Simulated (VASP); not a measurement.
YSe:

```
Y Se
1.0
     0.00000    2.88477    2.88477
     2.88477    0.00000    2.88477
     2.88477    2.88477    0.00000
Y Se
1 1
Direct
  0.50000 0.50000 0.50000
  0.00000 0.00000 0.00000
```

```yaml
Program: VASP 6.6.1
Task: relaxation of cell and atoms
Functional: PBEsol
Potentials_or_basis: VASP PAW PBE potentials, release 64 (Y_sv, Se)
Cutoff: 600 eV
k_mesh: 12 × 12 × 12
Occupations: gaussian, width 0.1 eV
Spin: no spin polarisation
```

At the start: pressure -3.3 GPa; volume 24.01 Å³/atom.

Problem. Where does the relaxation end?

Solution. Over 3 steps the energy falls by 10.3 meV/atom and the volume is 23.04 Å³/atom (-4.0 %); space group Fm-3m (No. 225, to 0.05 Å).

Step by step:
```
step  energy change (eV)  largest force (eV/Å)  pressure (GPa)  volume (Å³)
   1              0.0000                0.0000           -3.29        48.01
   2             -0.0084                0.0000            2.89        44.67
   3             -0.0207                0.0000           -0.02        46.08
```

Final structure:
```
CELL_PARAMETERS angstrom
0.00000 2.84548 2.84548
2.84548 0.00000 2.84548
2.84548 2.84548 0.00000
ATOMIC_POSITIONS crystal
Y 0.50000 0.50000 0.50000
Se 0.00000 0.00000 0.00000
```

Caveat: the PAW data sets were made with another functional, which shifts forces and pressure a little.

Cost: the PBEsol cell relaxation behind this (2 atoms in its input) needed 3 min (wall time) on one MPI rank of Intel Xeon Platinum 8375C (Ice Lake). Command: `mpirun -np 1 vasp_std > vasp.out`. The host was shared with other jobs, which can slow a run.
